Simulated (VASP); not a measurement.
Crystal: VS2.

```
V S
1.0
     3.26967    0.00000    0.00000
    -1.63483    2.83161    0.00000
     0.00000    0.00000    5.93307
V S
1 2
Direct
  0.00000 0.00000 0.00000
  0.33333 0.66667 0.23938
  0.66667 0.33333 0.76062
```

The cell is a database's computed one.

```yaml
Program: VASP 6.6.1
Task: relaxation of cell and atoms
Functional: BLYP
Dispersion: D3(BJ)
Potentials_or_basis: VASP PAW PBE potentials, release 64 (V_sv, S)
Cutoff: 600 eV
k_mesh: 7 × 7 × 4
Occupations: fermi-dirac, width 0.05 eV
Spin: collinear spin, ferromagnetic start
Starting_moments: "[2.0, 0.0, 0.0] μB"
```

At the start: pressure -2.8 GPa; volume 18.31 Å³/atom.

**Question.** How do energy, volume and symmetry change on relaxing?

**Answer.** Over 12 steps the energy falls by 42.8 meV/atom and the volume is 16.02 Å³/atom (-12.5 %); space group P-3m1 (No. 164, to 0.05 Å); moment 0.44 μB per cell.

Step by step:
```csv
step,energy change (eV),largest force (eV/Å),pressure (GPa),volume (Å³)
1,0.0000,0.4276,-2.80,54.93
2,-0.0486,0.6004,0.12,52.43
3,-0.0543,0.6781,1.67,51.31
4,-0.0784,0.1466,-0.30,50.89
5,-0.0789,0.0551,-0.62,50.82
6,-0.0942,0.0494,-0.58,50.30
7,-0.1245,0.0180,-0.10,48.73
8,-0.0757,0.1505,2.68,45.51
9,-0.1273,0.1055,0.65,48.17
10,-0.1276,0.0923,0.79,47.91
11,-0.1247,0.2368,-1.36,48.41
12,-0.1283,0.0123,0.12,48.07
```

Final structure:
```xyz
3
Lattice="3.1827 0.0000 0.0000 -1.5913 2.7563 0.0000 0.0000 0.0000 5.4798" Properties=species:S:1:pos:R:3 pbc="T T T"
V     0.0000    0.0000    0.0000
S     0.0000    1.8375    1.4572
S     1.5913    0.9188    4.0226
```

Caveat: the PAW data sets were made with another functional, which shifts forces and pressure a little.

Time and hardware: the BLYP+D3(BJ) cell relaxation behind this (3 atoms in its input) took 18 min on one MPI rank of Intel Xeon Platinum 8175M (Skylake/Cascade Lake). Launch command: `mpirun -np 1 vasp_std > vasp.out`. The host was shared with other jobs, which can slow a run.
